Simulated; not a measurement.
## Al: equation of state with r2SCAN

**Measured values to compare with.**

From “The interpretation of polycrystalline coherent inelastic neutron scattering from aluminium”, 2013, pmc:3831299, for a bulk crystal of Al: bulk modulus 76.9 GPa.

Al:

```
CELL_PARAMETERS angstrom
0.00000 2.02481 2.02481
2.02481 0.00000 2.02481
2.02481 2.02481 0.00000
ATOMIC_POSITIONS crystal
Al 0.00000 0.00000 0.00000
```

```
Program             : unnamed code
Task                : equation of state
Functional          : r2SCAN
Potentials or basis : all-electron LAPW, scalar-relativistic
Basis error allowed : 0.001 eV/atom
k mesh              : 11 × 11 × 11
Occupations         : fermi-dirac, width 0.05 eV
Spin                : no spin polarisation
```

```yaml
Equilibrium_volume: 15.97 Å³/atom
Bulk_modulus: 90 GPa
Pressure_derivative_of_the_bulk_modulus: 4.2
```

Energy against volume, from the lowest point:
| volume (Å³/atom) | energy (meV/atom) |
| --- | --- |
| 15.607 | 2.40 |
| 15.939 | 0.00 |
| 16.271 | 1.52 |
| 16.603 | 6.58 |
| 16.935 | 14.81 |
| 17.267 | 25.90 |
| 17.599 | 39.53 |

All runs of the series together: 12 s on 1 thread of Arm Neoverse V2 (shared host).

Measured bulk modulus of Al: 76.9 GPa (quoted in “The interpretation of polycrystalline coherent inelastic neutron scattering from aluminium”, 2013, pmc:3831299). This calculation gives 90 GPa (+17.5 %). The fit is for a static lattice scaled at fixed shape and fixed fractional positions. The cell as given is a measured one (16.60 Å³/atom); r2SCAN puts the equilibrium volume -3.8 % from it, thermal expansion not counted.
